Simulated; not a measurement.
# Bands of TiAl₂

```yaml
crystal:
  lattice:
    - [1.95547, -6.03777, 0.00000]
    - [1.95547, 6.03777, 0.00000]
    - [0.00000, 0.00000, 3.98894]
  atoms:
    - { symbol: Ti, position: [0.84334, 0.15666, 0.00000] }
    - { symbol: Ti, position: [0.15666, 0.84334, 0.00000] }
    - { symbol: Al, position: [0.50000, 0.50000, 0.00000] }
    - { symbol: Al, position: [0.00000, 0.00000, 0.50000] }
    - { symbol: Al, position: [0.67235, 0.32765, 0.50000] }
    - { symbol: Al, position: [0.32765, 0.67235, 0.50000] }
```

Atom numbers follow the list: Ti1, Ti2, Al3, Al4, Al5, Al6.

The cell is the one relaxed in the Materials Project (mp-11809), not relaxed further here; entries there can be hypothetical.

Theory: DFT, r2SCAN, all-electron LAPW, scalar-relativistic.

Settings: a Γ-centred 8×8×7 k mesh, Fermi–Dirac smearing of 0.05 eV, basis error target 0.5 meV/atom, no spin polarisation.

Points in fractions of the reciprocal vectors of this cell: Γ (0, 0, 0), Y (-0.5, 0.5, 0), C0 (-0.276, 0.724, 0), Σ0 (0.276, 0.276, 0), Z (0, 0, 0.5), A0 (0.276, 0.276, 0.5), E0 (-0.276, 0.724, 0.5), T (-0.5, 0.5, 0.5). The path joins them by straight lines in the order Γ–Y–C0–Σ0–Γ–Z–A0–E0–T; legs that retrace an earlier one aren't tabulated. Energies are in eV from the Fermi level.

Question: Is there a gap?

Answer: none: bands cross the Fermi level, a metal.

Question: List the levels between -5 and 1.5 eV at the symmetry points.

Answer: 
Γ: -2.31, -2.05, -1.79, -1.78, -0.81, -0.64, -0.46, 0.41, 0.58, 0.83, 1.09, 1.19
Y: -3.00, -2.19 (×2), -2.15, -1.94, -1.38, -0.77, -0.65, 0.26, 1.22, 1.23, 1.28
C0: -3.96, -3.60, -1.87, -1.62, -1.24, -1.16, -0.36, 1.01, 1.10, 1.18
Σ0: -3.96, -3.60, -1.87, -1.62, -1.24, -1.16, -0.36, 1.01, 1.10, 1.18
Z: -4.62, -3.63, -2.81, -1.65, -0.89, -0.27, 0.01, 0.74, 1.20, 1.27, 1.42, 1.47
A0: -4.41, -3.29, -2.89, -2.28, -1.32, -0.84, -0.82, 1.27, 1.44, 1.49
E0: -4.41, -3.29, -2.89, -2.28, -1.32, -0.84, -0.82, 1.27, 1.44, 1.49
T: -2.33, -2.16, -2.11, -0.95, 0.10, 0.97, 1.10, 1.49

The run behind this (6 atoms in its input) needed 2.6 min of wall time on 2 threads of Arm Neoverse N1, with a peak memory of 1.1 GiB. Launch command: `dft run input.yaml --threads 2 --pin off --max-ram 6144MiB --backend cpu --events-out ev --progress --plain --runs-dir out`. The host was shared, and the program was a development build.
